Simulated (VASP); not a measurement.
# SiRu (Pm-3m) in VASP: further runs

Aim: see how the results for SiRu move with the level of theory and the settings. Levels: revPBE+U, PBE. Tasks: single point.

Everything below comes from runs of VASP 6.6.1. Logs are shortened: lines on timing, memory, paths and dates and some standing lists are left out, and cuts for length are marked.

### Step 1. The crystal as given

It takes space group Pm-3m (No. 221, cubic). Conventional cell: a = 2.916 Å, b = 2.916 Å, c = 2.916 Å, α = 90.00°, β = 90.00°, γ = 90.00°. Around Ru (site symmetry m-3m) lie 8 Si at 2.53 Å. Around Si (site symmetry m-3m) lie 8 Ru at 2.53 Å.

The cell comes from a database or a generator and needn't be the stable form of this composition.

### Step 2. Single point, revPBE+U, spin-orbit coupling, no magnetisation (volume scaled by 0.8)

Contents of INCAR:

```
SYSTEM = SiRu
  ALGO = Normal
  EDIFF = 1E-6
  ENCUT = 520
  GGA = RE
  GGA_COMPAT = .FALSE.
  ISIF = 2
  ISMEAR = -5
  LASPH = .TRUE.
  LCHARG = .FALSE.
  LDAU = .TRUE.
  LDAUJ = 0.5 0
  LDAUL = 2 -1
  LDAUPRINT = 1
  LDAUTYPE = 1
  LDAUU = 5 0
  LMAXMIX = 4
  LNONCOLLINEAR = .TRUE.
  LORBIT = 11
  LREAL = .FALSE.
  LSORBIT = .TRUE.
  LWAVE = .FALSE.
  MAGMOM = 0 0 0 0 0 0
  NBANDS = 30
  NELM = 100
  PREC = Accurate
  SIGMA = 0.05
```

Contents of KPOINTS:

```
k-points
0
G
  7 7 7
  0 0 0
```

Contents of POSCAR:

```
SiRu
2.7071
    0.999996226257      0.000000000000      0.000000000000
    0.000000000000      0.999996226257      0.000000000000
    0.000000000000      0.000000000000      0.999996226257
Ru Si
1 1
Direct
    0.0000000000      0.0000000000      0.0000000000
    0.5000000000      0.5000000000      0.5000000000
```

Potentials or basis: VASP PAW PBE potentials, release 54 (Ru_pv, Si).

Run with:

```bash
$ cat potpaw_PBE.54/Ru_pv/POTCAR potpaw_PBE.54/Si/POTCAR > POTCAR
$ mpirun -np 1 vasp_ncl > vasp.out
```

OUTCAR:

```text
SYSTEM = SiRu
   EDIFF = 1E-6
   ENCUT = 520
   GGA = RE
   ISIF = 2
   ISMEAR = -5
   LASPH = .TRUE.
   LNONCOLLINEAR = .TRUE.
   LORBIT = 11
   LREAL = .FALSE.
   LSORBIT = .TRUE.
   NELM = 100
   PREC = Accurate

 ion  position               nearest neighbor table
   1  0.000  0.000  0.000-   2 2.34   2 2.34   2 2.34   2 2.34   2 2.34   2 2.34   2 2.34   2 2.34

   2  0.500  0.500  0.500-   1 2.34   1 2.34   1 2.34   1 2.34   1 2.34   1 2.34   1 2.34   1 2.34

  LATTYP: Found a simple cubic cell.
 ALAT       =     2.7070897841

  Lattice vectors:

 A1 = (   2.7070897841,   0.0000000000,   0.0000000000)
 A2 = (   0.0000000000,   2.7070897841,   0.0000000000)
 A3 = (   0.0000000000,   0.0000000000,   2.7070897841)

Analysis of symmetry for initial positions (statically):
=====================================================================
 Subroutine PRICEL returns:
 Original cell was already a primitive cell.

 Routine SETGRP: Setting up the symmetry group for a
 simple cubic supercell.

 Subroutine GETGRP returns: Found 48 space group operations
 (whereof 48 operations were pure point group operations)
 out of a pool of 48 trial point group operations.

The static configuration has the point symmetry O_h .

Analysis of symmetry for dynamics (positions and initial velocities):
=====================================================================
 Subroutine PRICEL returns:
 Original cell was already a primitive cell.

 Routine SETGRP: Setting up the symmetry group for a
 simple cubic supercell.

 Subroutine GETGRP returns: Found 48 space group operations
 (whereof 48 operations were pure point group operations)
 out of a pool of 48 trial point group operations.

The dynamic configuration has the point symmetry O_h .

Analysis of structural, dynamic, and magnetic symmetry:
=====================================================================
 Subroutine PRICEL returns:
 Original cell was already a primitive cell.

 Routine SETGRP: Setting up the symmetry group for a
 simple cubic supercell.

 Subroutine GETGRP returns: Found 48 space group operations
 (whereof 48 operations were pure point group operations)
 out of a pool of 48 trial point group operations.

The overall configuration has the point symmetry O_h .

 Subroutine INISYM returns: Found 48 space group operations
 (whereof 48 operations are pure point group operations),
 and found     1 'primitive' translations

----------------------------------------------------------------------------------------

                                     Primitive cell

  volume of cell :      19.8385

  direct lattice vectors                    reciprocal lattice vectors
     2.707089784  0.000000000  0.000000000     0.369400382  0.000000000  0.000000000
     0.000000000  2.707089784  0.000000000     0.000000000  0.369400382  0.000000000
     0.000000000  0.000000000  2.707089784     0.000000000  0.000000000  0.369400382

  length of vectors
     2.707089784  2.707089784  2.707089784     0.369400382  0.369400382  0.369400382

  position of ions in fractional coordinates (direct lattice)
     0.000000000  0.000000000  0.000000000
     0.500000000  0.500000000  0.500000000

  ion indices of the primitive-cell ions
   primitive index   ion index
                 1           1
                 2           2

----------------------------------------------------------------------------------------

 KPOINTS: k-points
[... 161 lines left out ...]
  o =  0.7420  v = -0.0000  0.5773  0.0000 -0.0035  0.0000 -0.5773 -0.0000  0.0000  0.0000 -0.0000      0.0000 -0.0035 -0.0000 -0.5773 -0.0000  0.0035  0.0000 -0.0000  0.0000  0.0000
  o =  0.7420  v = -0.5774 -0.0000  0.0000 -0.0000 -0.0000 -0.0000 -0.5774  0.0000 -0.0000 -0.0000      0.0000  0.0000  0.0000 -0.0000 -0.0000  0.0000 -0.0000  0.0000 -0.5774  0.0000
  o =  0.7525  v = -0.7245  0.0889  0.0001 -0.0846 -0.0000  0.0831  0.6625  0.0048  0.0005 -0.0063      0.0000  0.0117 -0.0299  0.0058 -0.0625 -0.0729  0.0005 -0.0047  0.0620 -0.0072
  o =  0.7525  v = -0.1510 -0.5258 -0.0017  0.2247 -0.0000 -0.6104  0.0454 -0.0000 -0.0174  0.0387      0.0000  0.2241  0.0030  0.0846 -0.0130  0.4489 -0.0174  0.0220  0.1056  0.0527
  o =  0.7525  v = -0.2680  0.1255  0.0035  0.5356 -0.0000  0.1463 -0.2930 -0.0481  0.0350  0.0092      0.0000 -0.4293  0.0426 -0.0208 -0.0231  0.1063  0.0350 -0.0052  0.5611 -0.0126
  o =  0.7525  v =  0.2094  0.0890  0.0034  0.5552  0.0000  0.0346  0.3659 -0.0450  0.0340  0.0179      0.0000 -0.3474 -0.0469  0.0544  0.0181  0.2078  0.0340 -0.0071 -0.5752 -0.0030

 BZINTS: Fermi energy:   17.885949;   18.000000 electrons
         Band energy:-0.124468E+02;  BLOECHL correction:    0.000000

 number of electron      18.0000010 magnetization       0.0000000     -0.0000000      0.0000000

 Free energy of the ion-electron system (eV)
  ---------------------------------------------------
  ext. energy  EPLUGINS =         0.00000000
  ---------------------------------------------------
  free energy    TOTEN  =        -8.86912762 eV

  energy without entropy =       -8.86912762  energy(sigma->0) =       -8.86912762

 E-fermi :  17.8859     XC(G=0): -14.4342

 val. band max:       17.8149294295   @ k =   0.4286   0.4286   0.4286
 cond. band min:      18.0240945738   @ k =   0.4286   0.4286   0.2857
 fundamental gap:      0.2091651443
 Fermi energy:        17.8859489605

 k-point     1 :       0.0000    0.0000    0.0000
  band No.  band energies     occupation
      1     -27.2839      1.00000
      2     -27.2839      1.00000
      3     -24.0168      1.00000
      4     -24.0168      1.00000
      5     -24.0168      1.00000
      6     -24.0168      1.00000
[... 649 lines left out ...]
     29      26.7407      0.00000
     30      26.7407      0.00000

------------------------ aborting loop because EDIFF is reached ----------------------------------------

  FORCE on cell =-STRESS in cart. coord.  units (eV):
  Direction    XX          YY          ZZ          XY          YZ          ZX
  --------------------------------------------------------------------------------------
  -------------------------------------------------------------------------------------
  Total       12.1532918     12.1532918     12.1532918      0.0000000      0.0000000      0.0000000
  in kB      981.5140635    981.5140635    981.5140635      0.0000000      0.0000000      0.0000000
  external PRESSURE =     981.5140635 kB  Pullay stress =       0.0000000 kB

 VOLUME and BASIS-vectors are now :
 -----------------------------------------------------------------------------
  energy-cutoff  :      520.00
  volume of cell :       19.84
      direct lattice vectors                 reciprocal lattice vectors
     2.707089784  0.000000000  0.000000000     0.369400382  0.000000000  0.000000000
     0.000000000  2.707089784  0.000000000     0.000000000  0.369400382  0.000000000
     0.000000000  0.000000000  2.707089784     0.000000000  0.000000000  0.369400382

 POSITION                                       TOTAL-FORCE (eV/Angst)
 -----------------------------------------------------------------------------------
      0.00000      0.00000      0.00000         0.000000      0.000000      0.000000
      1.35354      1.35354      1.35354         0.000000      0.000000      0.000000
 -----------------------------------------------------------------------------------
    total drift:                               -0.000000     -0.000000     -0.000000

  FREE ENERGIE OF THE ION-ELECTRON SYSTEM (eV)
  ---------------------------------------------------
  free  energy   TOTEN  =        -8.8691276227 eV

  energy  without entropy=       -8.8691276227  energy(sigma->0) =       -8.86912762

 Spin-Orbit-Coupling matrix elements

 Ion:    1  E_soc:     -0.2506166
 l=   1
     0.0000000    -0.0363551    -0.0363551
    -0.0363551     0.0000000    -0.0363551
    -0.0363551    -0.0363551     0.0000000
 l=   2
     0.0000000    -0.0009254     0.0000000    -0.0009254    -0.0044890
    -0.0009254     0.0000000    -0.0033667    -0.0009254    -0.0011222
     0.0000000    -0.0033667     0.0000000    -0.0033667     0.0000000
    -0.0009254    -0.0009254    -0.0033667     0.0000000    -0.0011222
    -0.0044890    -0.0011222     0.0000000    -0.0011222     0.0000000
 l=   3
     0.0000000     0.0000000     0.0000000     0.0000000     0.0000000     0.0000000     0.0000000
     0.0000000     0.0000000     0.0000000     0.0000000     0.0000000     0.0000000     0.0000000
     0.0000000     0.0000000     0.0000000     0.0000000     0.0000000     0.0000000     0.0000000
     0.0000000     0.0000000     0.0000000     0.0000000     0.0000000     0.0000000     0.0000000
     0.0000000     0.0000000     0.0000000     0.0000000     0.0000000     0.0000000     0.0000000
     0.0000000     0.0000000     0.0000000     0.0000000     0.0000000     0.0000000     0.0000000
     0.0000000     0.0000000     0.0000000     0.0000000     0.0000000     0.0000000     0.0000000

 Ion:    2  E_soc:     -0.0008019
 l=   1
     0.0000000    -0.0001336    -0.0001336
    -0.0001336     0.0000000    -0.0001336
    -0.0001336    -0.0001336     0.0000000
 l=   2
     0.0000000     0.0000000     0.0000000     0.0000000     0.0000000
     0.0000000     0.0000000     0.0000000     0.0000000     0.0000000
     0.0000000     0.0000000     0.0000000     0.0000000     0.0000000
     0.0000000     0.0000000     0.0000000     0.0000000     0.0000000
     0.0000000     0.0000000     0.0000000     0.0000000     0.0000000
 l=   3
     0.0000000     0.0000000     0.0000000     0.0000000     0.0000000     0.0000000     0.0000000
     0.0000000     0.0000000     0.0000000     0.0000000     0.0000000     0.0000000     0.0000000
     0.0000000     0.0000000     0.0000000     0.0000000     0.0000000     0.0000000     0.0000000
     0.0000000     0.0000000     0.0000000     0.0000000     0.0000000     0.0000000     0.0000000
     0.0000000     0.0000000     0.0000000     0.0000000     0.0000000     0.0000000     0.0000000
     0.0000000     0.0000000     0.0000000     0.0000000     0.0000000     0.0000000     0.0000000
     0.0000000     0.0000000     0.0000000     0.0000000     0.0000000     0.0000000     0.0000000

 total charge

# of ion       s       p       d       tot
------------------------------------------
    1        0.422   6.498   6.724  13.644
    2        0.718   0.994   0.000   1.713
--------------------------------------------------
tot          1.140   7.493   6.724  15.357

 magnetization (x)

# of ion       s       p       d       tot
------------------------------------------
    1        0.000   0.000   0.000   0.000
    2        0.000   0.000   0.000   0.000
--------------------------------------------------
tot          0.000   0.000   0.000   0.000

 magnetization (y)

# of ion       s       p       d       tot
------------------------------------------
    1       -0.000   0.000   0.000  -0.000
    2        0.000   0.000   0.000   0.000
--------------------------------------------------
tot         -0.000   0.000   0.000  -0.000

 magnetization (z)

# of ion       s       p       d       tot
------------------------------------------
    1        0.000   0.000   0.000   0.000
    2        0.000   0.000   0.000   0.000
--------------------------------------------------
tot          0.000   0.000   0.000   0.000
```

Run time: 12 s. Hardware: 1 thread of AMD EPYC 9R45 (Zen 5), shared host; peak memory 0.14 GiB.

Results:

```
Free energy                                           : -8.8691 eV
Pressure                                              : 98.2 GPa
Valence electrons inside the program's atomic spheres : Ru 13.64; Si 1.71
```

Caveat: the PAW data sets were made with another functional, which shifts forces and pressure a little; the U is typed as a test and isn't derived for this compound.

### Step 3. Single point, PBE

Contents of INCAR:

```
PREC     = Accurate       # precision mode
ENCUT    = 500            # plane-wave cutoff, eV
EDIFF    = 1E-7           # SCF threshold, eV
ISMEAR   = 1              # smearing method
SIGMA    = 0.15           # smearing width, eV
LREAL    = False          # projectors in reciprocal space
LASPH    = True           # aspherical terms in the spheres
NELM     = 100            # most SCF steps
ALGO     = Normal         # electronic algorithm
ISIF     = 2              # what is computed and relaxed
LWAVE    = False          # write WAVECAR
LCHARG   = False          # write CHGCAR
GGA      = PE             # functional
NBANDS   = 16             # bands
ADDGRID  = False
```

Contents of KPOINTS:

```
regular mesh
0
Gamma
  12 12 12
```

Contents of POSCAR:

```
SiRu
1.0
    2.9161240700      0.0000000000      0.0000000000
    0.0000000000      2.9161240700      0.0000000000
    0.0000000000      0.0000000000      2.9161240700
Ru Si
1 1
Direct
    0.0000000000      0.0000000000      0.0000000000
    0.5000000000      0.5000000000      0.5000000000
```

Potentials or basis: VASP PAW PBE potentials, release 64 (Ru_pv, Si).

Run with:

```bash
$ cat potpaw_PBE.64/Ru_pv/POTCAR potpaw_PBE.64/Si/POTCAR > POTCAR
$ mpirun -np 1 vasp_std > vasp.out
```

It took 10 s on 1 thread of Intel Xeon 6975P-C (Granite Rapids), shared host; peak memory 0.16 GiB.

The run converged, but some of its settings lie outside the range that counts as converged, so its numbers aren't taken as properties of the crystal.

Results:

* Free energy: -15.8957 eV
* Pressure: 5.5 GPa
* Band gap on the k mesh: none (metal or under the smearing width)

### Step 4. Single point, PBE

INCAR, as its differences from that of step 3:

```diff
@@ -1,3 +1,3 @@
 PREC     = Accurate       # precision mode
-ENCUT    = 500            # plane-wave cutoff, eV
+ENCUT    = 300            # plane-wave cutoff, eV
 EDIFF    = 1E-7           # SCF threshold, eV
```

Contents of KPOINTS:

```
regular mesh
0
Gamma
  16 16 16
```

POSCAR is that of step 3.

Run with:

```bash
$ cat potpaw_PBE.64/Ru_pv/POTCAR potpaw_PBE.64/Si/POTCAR > POTCAR
$ mpirun -np 1 vasp_std > vasp.out
```

Run time: 6.7 s. Hardware: 1 thread of Intel Xeon 6975P-C (Granite Rapids), shared host; peak memory 0.13 GiB.

These settings aren't checked as converged: the numbers below hold their error.

Results:

```
Free energy            : -15.8855 eV
Pressure               : 5.0 GPa
Band gap on the k mesh : none (metal or under the smearing width)
```

Caveat: the cutoff is under 1.25 times the usual one of these potentials, so pressure, stress and relaxed cells hold a basis-set (Pulay) error.

### Step 5. The reference run

An earlier run on the cell as given: functional PBE; potentials or basis VASP PAW PBE potentials, release 64 (Ru_pv, Si); cutoff 520 eV; k mesh 9 × 9 × 9; occupations fermi-dirac, width 0.05 eV; no spin polarisation.

- Pressure: 5.7 GPa
- Band gap on the k mesh: none (metal or under the smearing width)
